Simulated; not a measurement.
# Migration of Li in SiC

Theory: DFT PBE, scalar-relativistic, plane waves, PAW. Settings: 420 eV cutoff, 2×2×2 k-mesh, shifted by half a step, Gaussian smearing of 0.02 eV, no spin polarisation.

Host crystal, relaxed:

```yaml
crystal:
  lattice:
    - [0.00000, 2.18986, 2.18986]
    - [2.18986, 0.00000, 2.18986]
    - [2.18986, 2.18986, 0.00000]
  atoms:
    - { symbol: Si, position: [0.25000, 0.25000, 0.25000] }
    - { symbol: C, position: [0.00000, 0.00000, 0.00000] }
```

In a supercell of 32 host sites, interstitial Li hops to an equivalent place, moving 3.10 Å between the relaxed ends. Climbing-image nudged elastic band at fixed cell with images 0 (start) to 6 (end), the path measured over all atoms, converged to 0.05 eV/Å; the order of the saddle wasn't checked, and the small cell leaves errors of about a tenth of an eV.

Supercell rows in host cell vectors: 1 1 1; 1 -3 1; 1 1 -3. Li was set at (0.750, 0.750, 0.750) of the host cell.

At the relaxed start Li has 4 C at 1.90 Å, 6 Si at 2.27 Å.

Task: How high is the barrier, and where does the atom pass?

Result: 1.96 eV at image 4, where Li has 3 C at 1.87 Å, 3 Si at 1.99 Å.

Cost: 1 run of about 6 core-minutes, on Intel Xeon 6975P-C (Granite Rapids) (shared hosts).